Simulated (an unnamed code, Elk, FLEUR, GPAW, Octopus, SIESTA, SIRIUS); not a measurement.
# MgSe: 7 runs at one level of theory

```
Se Mg
1.0
     0.00000    2.72550    2.72550
     2.72550    0.00000    2.72550
     2.72550    2.72550    0.00000
Se Mg
1 1
Direct
  0.50000 0.50000 0.50000
  0.00000 0.00000 0.00000
```

Alike in all runs: task single point; functional PBEsol; k mesh 8 × 8 × 8; occupations fermi-dirac, width 0.05 eV; no spin polarisation; no spin-orbit coupling. Pressure is positive in compression and, in plane waves, holds the error of the finite cutoff.

```csv
program and potentials,plane-wave cutoff (eV),notes,band gap (eV),pressure (GPa)
"FLEUR, all-electron, FLAPW",-,-,1.77,-
"Elk, all-electron APW+lo, large basis",-,-,1.77,-
"Octopus, pseudodojo_pbesol (PseudoDojo 0.4, PBEsol)",-,13 valence electrons an atom on average,1.77,-
"SIRIUS, PseudoDojo 0.4.1 PBEsol standard (scalar relativistic)",1177,13 valence electrons an atom on average,1.77,-0.01
"SIESTA, files PseudoDojo sr-pbesol-0.4.1-standard, DZP (energy shift 0.003 Ry; two zetas on semicore shells)",-,atomic basis; 13 valence electrons an atom on average,1.87,1.93
"GPAW, PAW data sets generated for this functional",800,8 valence electrons an atom on average,1.78,0.00
"unnamed code, all-electron LAPW, scalar-relativistic",-,-,1.77,-0.05
```

The band gap spans 1.77 (SIRIUS, PseudoDojo 0.4.1 PBEsol standard (scalar relativistic)) to 1.87 eV (SIESTA, files PseudoDojo sr-pbesol-0.4.1-standard, DZP (energy shift 0.003 Ry; two zetas on semicore shells)), with all-electron results at 1.77. The pressure spans -0.05 (unnamed code, all-electron LAPW, scalar-relativistic) to 1.93 GPa (SIESTA, files PseudoDojo sr-pbesol-0.4.1-standard, DZP (energy shift 0.003 Ry; two zetas on semicore shells)), with all-electron results at -0.05. Spin-orbit coupling, left out here, moves the band edges of heavy atoms. The gap is indirect and read on the mesh alone. Rows in atomic bases carry the error of their basis and grid, which can be large.

The functional is the same throughout but for its coding, so the spread measures potentials, basis and numerics; runs on potential files found faulty are left out.

Wall time with 2 atoms in the input: PBEsol single point in the unnamed code, 2.4 s on one thread. Time covers all that its run computed. The hosts were shared, and the unnamed code was a development build.
